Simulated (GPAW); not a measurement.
# TlBr in GPAW: convergence with bands over the usual count

Crystal: TlBr.

```
CELL_PARAMETERS angstrom
3.98000 0.00000 0.00000
0.00000 3.98000 0.00000
0.00000 0.00000 3.98000
ATOMIC_POSITIONS crystal
Tl 0.00000 0.00000 0.00000
Br 0.50000 0.50000 0.50000
```

* Program: GPAW 26.7.0
* Task: convergence study
* Functional: PBE
* Potentials or basis: GPAW PAW data sets (gpaw-data 1.2.1)
* Cutoff: 600 eV
* Basis: pw
* k mesh: 7 × 7 × 7
* Occupations: fermi-dirac, width 0.05 eV
* Spin: no spin polarisation

These are the settings of the first run; the series varies bands over the usual count, with any setting tied to it.

Hardware: 1 thread of Arm Neoverse V1 (shared host).

| bands over the usual count | energy less the tightest run, at zero smearing (meV/atom) | SCF cycles | CPU time (s) | peak memory (GiB) |
| --- | --- | --- | --- | --- |
| 0.72 | 0.00 | 9 | 11 | 0.16 |
| 0.8 | 0.00 | 9 | 12 | 0.16 |
| 0.9 | 0.00 | 9 | 13 | 0.16 |
| 1 | 0.00 | 9 | 14 | 0.16 |
| 1.3 | 0.00 | 9 | 18 | 0.16 |
| 1.7 | 0.00 | 9 | 22 | 0.17 |
| 2.5 | 0.00 | 10 | 34 | 0.18 |

Against the tightest run, the energy stays within 1 meV/atom from 0.72 on. The tightest run that finished is the yardstick and may itself not be fully converged.
